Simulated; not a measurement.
SrSn2As2 (R-3m): the band gap by level of theory

All numbers come from a plane-wave code. No magnetic order and no zero-point or thermal motion.

The cell is SrSn2As2 (started from an entry of an open crystallographic database); cell and atoms were relaxed with r2SCAN+rVV10. The symmetry is R-3m (No. 166, trigonal); a = 4.226 Å, c = 26.619 Å in the conventional setting, 27.45 Å³ an atom. Sr has 6 As at 3.13 Å; Sn has 3 As at 2.79 Å; As has 3 Sn at 2.79 Å and 3 Sr at 3.13 Å.

```cif
data_structure
_symmetry_space_group_name_H-M 'R-3m:H'
_symmetry_Int_Tables_number 166
_cell_length_a 4.2262
_cell_length_b 4.2262
_cell_length_c 26.6190
_cell_angle_alpha 90.000
_cell_angle_beta 90.000
_cell_angle_gamma 120.000
_cell_volume 411.73
loop_
_atom_site_label
_atom_site_type_symbol
_atom_site_symmetry_multiplicity
_atom_site_Wyckoff_symbol
_atom_site_fract_x
_atom_site_fract_y
_atom_site_fract_z
_atom_site_occupancy
Sr1 Sr 3 a 0.00000 0.00000 0.00000 1
Sn1 Sn 6 c 0.33333 0.66667 0.87536 1
As1 As 6 c 0.66667 0.33333 0.74046 1
```

Band edges at fixed r2SCAN+rVV10 geometry:
```
  level  k mesh  gap (eV)      kind                                             edges  least direct gap (eV)       rough cost
    LDA   8×8×8         0         –                                                 –                      –  29 core-seconds
PBE+SOC   8×8×8      0.04  indirect  (-0.026, -0.011, 0.009) → (0.138, 0.138, -0.443)                   0.09   4 core-minutes
 r2SCAN   8×8×8      0.02    direct                                                 Γ                   0.02  50 core-seconds
  HSE06   4×4×4      0.01    direct                                                 Γ                   0.01   9 core-minutes
```
All runs use a smearing of 0.02 eV.
Wave cutoffs: 420 eV, 500 eV (r2SCAN).
Points off the special ones are mesh points or PBE's searched band edges, reused at the other levels. PBE's own run along the path (0.06 eV) came before the search for the edges and missed one, so it isn't listed.
Costs come from shared machines and give only the order. The runs had 4 threads of Arm Neoverse V1 (shared host).

With HSE06 the gap is 0.01 eV and direct, at Γ. (With 0.02 eV of smearing so small a gap leaves both edges partly filled, and it could close between the points sampled.)

The levels disagree on the kind of gap: direct with r2SCAN, HSE06; indirect with PBE+SOC; zero gap with LDA.

Only the levels marked +SOC include spin-orbit coupling.

Coordinates of k points refer to the reciprocal vectors of the primitive cell of the runs.
